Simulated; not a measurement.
## Which way does CsBr + AgI ⇌ CsI + AgBr run?

Plane-wave DFT with scalar-relativistic PAW potentials, cutoff 420 eV, Γ-centred meshes chosen by cell and gap, Gaussian smearing with energies taken to zero width. Every cell was relaxed (cell and atoms) in a run of its own, within the symmetry of its start. Functional: PBEsol.

Total energies hold large constants for each element; a whole number of eV per atom of each element is taken off below, which cancels in a balanced reaction.

```tsv
compound	lowest structure computed	structures tried	V (Å³/atom)	gap on mesh (eV)	E (eV per formula unit, common shift removed)
CsBr	Fm-3m	2	46.41	4.34	-3.8404
AgI	F-43m	2	33.54	1.20	-0.9199
CsI	Pm-3m	2	45.66	3.85	-3.1728
AgBr	Fm-3m	2	22.83	0.50	-1.2513
```

**Question.** Work out the reaction energy at 0 K.

**Answer.** ΔE = E(CsI) + E(AgBr) − E(CsBr) − E(AgI) = 0.336 eV, or 32 kJ per mole of reaction (84 meV/atom). The left side is lower: Cs takes Br and Ag takes I. Pauling's electronegativities (Cs 0.79, Ag 1.93; Br 2.96, I 2.66) would pair Cs with Br, the most ionic bond; the result follows that. All four are computed as solids; where they are solids at ordinary conditions entropy changes little. A lower structure that wasn't tried would shift the value, and mixed crystals may lie lower than either side. This functional puts CsBr lowest in Fm-3m, which isn't its usual phase at room temperature.

Spin-orbit coupling is left out, which matters for the bands of heavy elements.

Cost: 4 timed runs behind this (PBEsol cell relaxation; inputs of 2 to 6 atoms) took 3.3 to 10 s of wall time each, on 1 to 4 threads of Intel Xeon 6975P-C (Granite Rapids) or Intel Xeon Platinum 8259CL (Skylake/Cascade Lake). Launch command of the longest: `dft run input.yaml --threads 1 --pin off --max-ram 1228MiB --backend cpu --events-out ev --progress --plain --runs-dir out`. The hosts were shared with other jobs. The program was a development build.
